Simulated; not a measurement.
# Generalised stacking fault in V$_{3}$Pt

All numbers below come from DFT PBE, scalar-relativistic, plane waves, PAW. The runs took a 420 eV cutoff, a Γ-centred 12×12×4 mesh and Gaussian smearing (0.15 eV). Spin–orbit coupling is left out, which can shift energies with elements as heavy as these. No spin polarisation. Energies are free energies at this smearing, counted from the undisturbed cell; pressure is positive in compression.

Reference structure (relaxed at this level; with this scan's settings it stands at 0.1 GPa; it needn't be the usual structure):

```yaml
crystal:
  lattice:
    - [0.00000, -3.83004, 0.00000]
    - [0.00000, 0.00000, -3.83004]
    - [11.49012, 0.00000, 0.00000]
  atoms:
    - { symbol: V, position: [0.50000, 0.50000, 0.24998] }
    - { symbol: V, position: [0.50000, 0.50000, 0.58332] }
    - { symbol: V, position: [0.50000, 0.50000, 0.91665] }
    - { symbol: V, position: [0.00000, 0.50000, 0.08332] }
    - { symbol: V, position: [0.00000, 0.50000, 0.41665] }
    - { symbol: V, position: [0.00000, 0.50000, 0.74998] }
    - { symbol: V, position: [0.50000, 0.00000, 0.08332] }
    - { symbol: V, position: [0.50000, 0.00000, 0.41665] }
    - { symbol: V, position: [0.50000, 0.00000, 0.74998] }
    - { symbol: Pt, position: [0.00000, 0.00000, 0.24998] }
    - { symbol: Pt, position: [0.00000, 0.00000, 0.58332] }
    - { symbol: Pt, position: [0.00000, 0.00000, 0.91665] }
```

The cut lies on the cell's a–b face, a (1 0 0) plane (indices in the standard cell, whose axes needn't be the Cartesian ones shown) of area 14.67 Å², between layers 1.92 Å apart. Vector c is tilted by f times 1·a + 0·b (length 3.830 Å) with the atoms' Cartesian places fixed: one unrelaxed fault a cell. The cell is metallic on the mesh throughout.

(f, γ (mJ/m²)): (0.0000, 0), (0.1000, 222), (0.2000, 989), (0.4000, 3690)

By symmetry 0.6000 repeats 0.4000, 0.8000 repeats 0.2000 in energy, with the opposite slope along the path.

Cost: 4 runs of about 19 core-minutes in all, on Arm Neoverse V1 (shared hosts).